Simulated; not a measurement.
# Random displacements in BaHgO₂

These are results of an electronic-structure code, DFT PBEsol, scalar-relativistic, plane waves, PAW, not measurements. Settings: plane waves to 420 eV, k-mesh 9×9×9 (Γ-centred), Gaussian smearing 0.05 eV. Spin–orbit coupling is left out, which matters for the heavy elements here. No spin polarisation. Energies are free energies at this smearing, counted from the undisturbed cell; pressure is positive in compression.

Reference structure (relaxed at this level; it needn't be the usual structure):

```yaml
crystal:
  lattice:
    - [2.04819, 1.18252, 6.40333]
    - [-2.04819, 1.18252, 6.40333]
    - [0.00000, -2.36504, 6.40333]
  atoms:
    - { symbol: Ba, position: [0.50000, 0.50000, 0.50000] }
    - { symbol: Hg, position: [0.00000, 0.00000, 0.00000] }
    - { symbol: O, position: [0.89814, 0.89814, 0.89814] }
    - { symbol: O, position: [0.10186, 0.10186, 0.10186] }
```

The atoms are displaced (Å, in the unstrained cell):

```tsv
atom	ux	uy	uz
Ba1	-0.080	-0.047	-0.064
Hg2	0.150	0.220	-0.076
O3	0.054	0.076	0.148
O4	-0.124	-0.249	-0.008
```

Strain (Voigt, engineering shear): (-0.0026, -0.0091, 0.0040, -0.0279, 0.0029, -0.0153).

**Question.** What are the energy change, the stress and the forces?

**Answer.** ΔE = 270.3 meV/atom; stress (xx, yy, zz, yz, xz, xy; compression positive) (0.08, -1.71, 16.64, 1.67, 0.58, 0.33) GPa; gap on the mesh 2.45 eV.
```
atom Fx (eV/Å) Fy Fz
 Ba1       0.09  -0.06  -0.08
 Hg2      -0.39  -0.89   8.89
  O3      -0.34  -0.15  -7.56
  O4       0.64   1.11  -1.24
```

Cost: 1 run of about 0.63 core-minutes, on Intel Xeon 6975P-C (Granite Rapids) (shared hosts).